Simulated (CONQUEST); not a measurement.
# Mg2Ge under changes of volume

One of the cells (21.621 Å³/atom); the others are scaled copies at fixed shape and fractional positions:

```
Ge Mg
1.0
     4.50993    0.00000    0.00000
     0.00000    4.50993    0.00000
     0.00000    0.00000    6.37800
Ge Mg
2 4
Direct
  0.00000 0.00000 0.00000
  0.50000 0.50000 0.50000
  0.00000 0.50000 0.25000
  0.50000 0.00000 0.75000
  0.00000 0.50000 0.75000
  0.50000 0.00000 0.25000
```

| Quantity | Value |
| --- | --- |
| Program | CONQUEST 1.3 |
| Functional | PBEsol |
| Potentials or basis | PseudoDojo NC PBEsol, DZP, grid of 48 × 48 × 60 points |
| k mesh | 6 × 6 × 4 |
| Occupations | fermi-dirac, width 0.05 eV |
| Spin | no spin polarisation |

| volume (Å³/atom) | energy over the lowest point (meV/atom) | pressure (GPa) |
| --- | --- | --- |
| 20.324 | ? | ? |
| 20.756 | 17.03 | 3.9 |
| 21.188 | 8.25 | 2.6 |
| 21.621 | 2.73 | 1.5 |
| 22.053 | 0.05 | 0.5 |
| 22.486 | 0.00 | -0.5 |
| 22.918 | 2.23 | -1.2 |

Task: What does the run at 20.324 Å³/atom give?

Result: Energy over the lowest point 29.31 meV/atom; pressure 5.2 GPa.

Worked out: A Birch-Murnaghan fit of order 3 (a polynomial in V^(-2/3)) to the other rows has its minimum at 22.28 Å³/atom with B0 = V·E''(V) = 46 GPa and B' = 4.8. It gives 29.41 meV/atom at 20.324 Å³/atom, against the run's 29.31, and -dE/dV = 5.3 GPa, against 5.2.

Energies are extrapolated to zero smearing.

Caveats: the basis of atomic orbitals isn't converged, which shifts pressures, moduli and gaps; the run breaks the cell's symmetry a little.

Timing: 7 timed runs behind this (PBEsol equation of state) needed 44 to 50 s of wall time each (median 46 s), on one thread of Intel Xeon 6975P-C (Granite Rapids). Launch command: `OMP_NUM_THREADS=1 Conquest`. The hosts were shared with other jobs, which can slow a run.
